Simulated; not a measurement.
How far is PAW off for TlCrS$_{2}$?

```yaml
crystal:
  lattice:
    - [1.76900, 1.02133, 7.30667]
    - [-1.76900, 1.02133, 7.30667]
    - [0.00000, -2.04267, 7.30667]
  atoms:
    - { symbol: Cr, position: [0.00000, 0.00000, 0.00000] }
    - { symbol: Tl, position: [0.83330, 0.83330, 0.83330] }
    - { symbol: S, position: [0.61000, 0.61000, 0.61000] }
    - { symbol: S, position: [0.39000, 0.39000, 0.39000] }
```

Atoms are numbered in the order listed.

The cell is COD entry 1530653, as deposited and not checked against the literature; nothing was relaxed.

The magnetic state is the one reached from the start moments; no search over orders was made, so it needn't be the ground state.

Spin–orbit coupling is left out, though it moves levels of the heavy atoms by tenths of an eV or more.

Levels of theory: DFT, PBE, PAW with the program's default frozen-core files, scalar-relativistic; DFT, PBE, all-electron PAW with datasets made for the crystal, scalar-relativistic; DFT, PBE, all-electron LAPW, scalar-relativistic.

For PAW: a Γ-centred 12×12×12 k mesh, Fermi–Dirac smearing of 0.05 eV, cutoff 420 eV, spin-polarised from start moments Cr1 3 μB. The crystal-made all-electron datasets (AE datasets) take a cutoff of 280 eV at this cell. LAPW targets a basis error of 1 meV/atom. The runs share mesh, smearing and spin set-up. Plane-wave (PAW) pressures include the program's estimate of the Pulay term.

Stress and pressure are positive in compression.

| quantity | PAW | AE datasets | LAPW |
| --- | --- | --- | --- |
| pressure (GPa) | 4.16 | 4.18 | 4.18 |
| force on Cr1, z (eV/Å) | 0.079 | 0.079 | 0.079 |
| force on Tl2, z (eV/Å) | 0.012 | 0.012 | 0.012 |
| force on S3, z (eV/Å) | -0.335 | -0.336 | -0.336 |
| force on S4, z (eV/Å) | 0.244 | 0.246 | 0.246 |
| moment of the cell (μB) | 2.980 | 2.981 | 2.981 |

PAW's pressure differs from the LAPW value by -0.02 GPa.

Run times: 3 timed runs behind this (inputs of 4 atoms) took 1.9 to 12 min of wall time each, on one thread (processor not recorded). The program was a development build.
